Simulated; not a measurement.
## Calculated Os-189 nuclear quadrupole resonance for Sn7Os3

Cell: an entry of the Crystallography Open Database (COD), its atoms then relaxed with PBE in this cell.

Space group Im-3m (No. 229); a = 9.3850 Å.

| site | Wyckoff | site symmetry | x | y | z |
| --- | --- | --- | --- | --- | --- |
| Sn1 | 16f | .3m | 0.1613 | 0.1613 | 0.1613 |
| Sn9 | 12d | -4m.2 | 0.2500 | 0.0000 | 0.5000 |
| Os | 12e | 4m.m | 0.3441 | 0.0000 | 0.0000 |

One atom of each set is listed; the run and its k-mesh use a cell of 20 atoms with edges of 8.13, 8.13, 8.13 Å.

The numbers come from a DFT calculation (PBE, plane waves and PAW, scalar-relativistic, 420 eV cutoff, Γ-centred 5×5×5 k-points, Fermi–Dirac smearing 0.05 eV).

Os-189: I = 3/2, Q = 856.0 mb (year-2017 value). Static lattice, zero field.

Question: Predict the zero-field Os-189 lines of each site.

Answer: For I = 3/2 there is one line, ν = (|C_Q|/2)(1 + η²/3)^½.

```tsv
site	atoms	V_zz (10²¹ V/m²)	C_Q (MHz)	η	line frequencies (MHz)
Os	6	-16.17	-335	0.00	167.4
```

An axis of threefold or higher order runs through Os, so V_zz lies along it and η is zero.

At this cell the principal stresses reach 5 GPa in size with PBE, which can matter for small gradients. With no gap above 0.1 eV, as in a metal, the gradients can converge slowly in k. Spin–orbit coupling is left out, which by the program's warning shifts gradients at and beside heavy atoms such as Os by some per cent, and by up to a factor of two.

Cost: the run behind this (20 atoms in its input) needed 1.8 min on one thread of Intel Xeon Platinum 8488C (Sapphire Rapids), with a peak memory of 1.2 GiB. Command: `dft run input.yaml --threads 1 --pin off --max-ram 3072MiB --backend cpu --events-out ev --progress --plain --runs-dir out`. The host was shared, so the time is rough. The program was a development build.
